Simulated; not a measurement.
**LiPd: how the settings move a relaxation**

Question: which choices in the input matter for LiPd?

Method: reference: DFT, PBEsol, PAW with the program's default frozen-core files, scalar-relativistic; relaxation of cell and atoms.

1 further run of the same task is left out (it didn't finish).

## 1. The starting structure

The structure is cubic, space group Pm-3m (No. 221). The conventional cell has a = 2.977 Å, b = 2.977 Å, c = 2.977 Å, α = 90.00°, β = 90.00°, γ = 90.00°. Li (site symmetry m-3m) is surrounded by 8 Pd at 2.58 Å. Pd (site symmetry m-3m) has 8 Li at 2.58 Å as nearest neighbours.

Coordinates:

```
Li Pd
1.0
     2.97700    0.00000    0.00000
     0.00000    2.97700    0.00000
     0.00000    0.00000    2.97700
Li Pd
1 1
Direct
  0.00000 0.00000 0.00000
  0.50000 0.50000 0.50000
```

## 2. Reference

The input, input.yaml:

```yaml
crystal:
  lattice:
    - [2.977, 0.0, 0.0]
    - [0.0, 2.977, 0.0]
    - [0.0, 0.0, 2.977]
  atoms:
    - { symbol: Li, position: [0.0, 0.0, 0.0] }
    - { symbol: Pd, position: [0.5, 0.5, 0.5] }
kpoints:
  mp_grid: { grid: [12, 12, 12] }
scf:
  occupations: { method: fermi_dirac, width: 0.05 }
hamiltonian:
  xc: pbesol
  pseudopotentials: { kind: paw }
relax:
  f_tol: 0.002
  max_steps: 80
  cell: {}
output:
  forces: true
  stress: true
```

Command:

```console
$ dft run input.yaml --threads 1 --pin off --max-ram 3072MiB --backend cpu --events-out ev --progress --plain --runs-dir out
```

## 3. Changing settings: mixing.algorithm msr1, mixing.beta 0.3, mixing.ndim 16, ecutwfc 350 eV

input.yaml: that of step 2 with these lines changed.

```diff
@@ -12,2 +12,3 @@
   occupations: { method: fermi_dirac, width: 0.05 }
+  mixing: { algorithm: msr1, beta: 0.3, ndim: 16 }
 hamiltonian:
@@ -22 +23,3 @@
   stress: true
+basis:
+  ecutwfc: "350 eV"
```

What does the calculation give? Wanted: for each run, ending; energy change; pressure; gap; force.

As calculated:

| run | ending | energy change | pressure (GPa) | gap (eV) | force (eV/Å) | cycles | time |
| --- | --- | --- | --- | --- | --- | --- | --- |
| reference | converged | 0 | 0.0 | 0.00 | 0.00 | 18 | 3.4 s |
| 1: mixing.algorithm msr1, mixing.beta 0.3, mixing.ndim 16, ecutwfc 350 eV | converged | +5.8 meV/atom | 0.0 | 0.00 | 0.00 | 44 | 6.9 s |

Changing the mixing and cutoff moves the energy by +5.8 meV/atom. The log warns that the cutoff is under what these potentials recommend, so the shift is basis error. Cost: 44 SCF cycles against 18, 6.9 s against 3.4 s. Run 1 ran under the cutoff that the potentials recommend, as the log warns, so basis error is mixed into its values.

Hardware for the timed runs behind this: one thread of Intel Xeon Platinum 8488C (Sapphire Rapids). The hosts were shared with other jobs. The program was a development build.
